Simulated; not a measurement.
# HfCuSi2: one candidate structure

Aim: relax HfCuSi2 from this start, structure listed in a database for this formula (P4/nmm, No. 129), and see where it ends.

Computed with an electronic-structure code (DFT PBE, scalar-relativistic, plane waves, PAW, unless a step's input says otherwise).

## 1. Starting point

The structure is tetragonal, space group P4/nmm (No. 129). The conventional cell has a = 3.661 Å, b = 3.661 Å, c = 8.964 Å, α = 90.00°, β = 90.00°, γ = 90.00°. Hf (site symmetry 4mm) is surrounded by 8 Si at 2.73 to 2.79 Å and 4 Cu at 3.01 Å. Si (site symmetry -4m2) has 4 Si at 2.59 Å and 4 Hf at 2.79 Å as nearest neighbours. Around Si (site symmetry 4mm) lie 4 Cu at 2.38 Å and 4 Hf at 2.73 Å. Around Cu (site symmetry -4m2) lie 4 Si at 2.38 Å and 4 Cu at 2.59 Å.

As a file:

```cif
data_structure
_symmetry_space_group_name_H-M 'P4/nmm:1'
_symmetry_Int_Tables_number 129
_cell_length_a 3.6614
_cell_length_b 3.6614
_cell_length_c 8.9635
_cell_angle_alpha 90.000
_cell_angle_beta 90.000
_cell_angle_gamma 90.000
_cell_volume 120.16
loop_
_atom_site_label
_atom_site_type_symbol
_atom_site_symmetry_multiplicity
_atom_site_Wyckoff_symbol
_atom_site_fract_x
_atom_site_fract_y
_atom_site_fract_z
_atom_site_occupancy
Hf1 Hf 2 c 0.00000 0.50000 0.26585 1
Si1 Si 2 b 0.50000 0.50000 0.50000 1
Si2 Si 2 c 0.50000 0.00000 0.17018 1
Cu1 Cu 2 a 0.00000 0.00000 0.00000 1
```

(A quick probe on a coarse mesh, which set the mesh and smearing, is not shown.)

## 3. Full relaxation

Input file input.yaml:

```yaml
crystal:
  lattice:
    - [3.66137595, 0.0, 0.0]
    - [0.0, 3.66137595, 0.0]
    - [0.0, 0.0, 8.96352592]
  atoms:
    - { symbol: Hf, position: [0.0, 0.5, 0.26585498] }
    - { symbol: Hf, position: [0.5, 0.0, 0.73414502] }
    - { symbol: Si, position: [0.5, 0.5, 0.5] }
    - { symbol: Si, position: [0.0, 0.0, 0.5] }
    - { symbol: Si, position: [0.5, 0.0, 0.17017979] }
    - { symbol: Si, position: [0.0, 0.5, 0.82982021] }
    - { symbol: Cu, position: [0.0, 0.0, 0.0] }
    - { symbol: Cu, position: [0.5, 0.5, 0.0] }
basis:
  ecutwfc: 420
kpoints:
  mp_grid: { grid: [10, 10, 4] }
hamiltonian:
  xc: pbe
scf:
  occupations: { method: gaussian, width: 0.1 }
output:
  forces: true
  stress: true
  eigenvalues: true
relax:
  adjacent_minimum: "off"
  f_tol: 0.01
  max_steps: 80
  cell: { stress_tol: 0.05 }
```

Started as:

```console
$ dft run input.yaml --threads 1 --pin off --max-ram 2560MiB --backend cpu --events-out ev --progress --plain --runs-dir out
```

Q: Predict the outcome of this session.

**Answer**, as computed:

Formation energies count from the elements, computed with the same settings in runs not shown here.

| quantity | value |
| --- | --- |
| cell | a = 3.691 Å, b = 3.691 Å, c = 8.990 Å, α = 90.00°, β = 90.00°, γ = 90.00° |
| space group | P4/nmm (No. 129) |
| volume | 15.31 Å³/atom |
| gap on the mesh | none (metal) |
| formation energy from the elements | -0.471 eV/atom |

The space group stayed P4/nmm, and from the first guess the volume went from 15.02 to 15.31 Å³/atom. With -0.47 eV/atom it lies under the elements, which doesn't yet make it stable against other compounds of them. Spin-orbit coupling is left out for Hf.

Wall time of the runs with 8 atoms in the input: PBE single point, 11 s; PBE cell relaxation, 4.1 min. They ran on one thread of Arm Neoverse V1. The times give a sense of scale, and aren't a controlled comparison. The hosts were shared, so the times are rough. The program was a development build.
